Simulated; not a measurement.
**AlP (F-43m), random displacements**

These are results of DFT r2SCAN, scalar-relativistic, plane waves, PAW, not measurements. Cutoff 500 eV, Γ-centred 2×2×2 k-points, Gaussian smearing of 0.05 eV. The mesh is coarse. No spin polarisation. Energies are free energies at this smearing, counted from the undisturbed cell; pressure is positive in compression.

The starting cell (as given, not relaxed at this level):

```xyz
8
Lattice="5.4510 0.0000 0.0000 0.0000 -5.4510 0.0000 0.0000 0.0000 -5.4510" Properties=species:S:1:pos:R:3 pbc="T T T"
Al    0.0000   -2.7255   -2.7255
Al    2.7255    0.0000   -2.7255
Al    2.7255   -2.7255    0.0000
Al    0.0000    0.0000    0.0000
P     4.0882   -4.0882   -4.0882
P     1.3627   -1.3627   -4.0882
P     1.3627   -4.0882   -1.3627
P     4.0882   -1.3627   -1.3627
```

The atoms are displaced (Å, in the unstrained cell):

| atom | ux | uy | uz |
| --- | --- | --- | --- |
| Al1 | 0.089 | 0.357 | 0.308 |
| Al2 | 0.278 | -0.055 | -0.243 |
| Al3 | -0.176 | 0.237 | 0.019 |
| Al4 | -0.166 | -0.577 | 0.245 |
| P5 | 0.112 | -0.053 | 0.106 |
| P6 | -0.052 | 0.177 | -0.138 |
| P7 | -0.075 | -0.264 | 0.097 |
| P8 | -0.011 | 0.179 | -0.394 |

The cell is not strained.

Question: What are the energy change, the stress and the forces?

Answer: ΔE = 971.4 meV/atom; stress (xx, yy, zz, yz, xz, xy; compression positive) (20.85, 6.86, 9.72, -5.32, 5.72, -12.01) GPa.
| atom | Fx (eV/Å) | Fy | Fz |
| --- | --- | --- | --- |
| Al1 | 4.41 | -5.73 | -2.58 |
| Al2 | -6.28 | 3.19 | -1.13 |
| Al3 | 1.67 | -3.52 | -1.97 |
| Al4 | -7.52 | 6.08 | -5.90 |
| P5 | 1.62 | 3.09 | -2.48 |
| P6 | 6.71 | -3.16 | 6.72 |
| P7 | 0.54 | 1.72 | -0.12 |
| P8 | -1.14 | -1.67 | 7.45 |

Cost: 1 run of about 0.17 core-minutes, on Arm Neoverse V2 (shared hosts).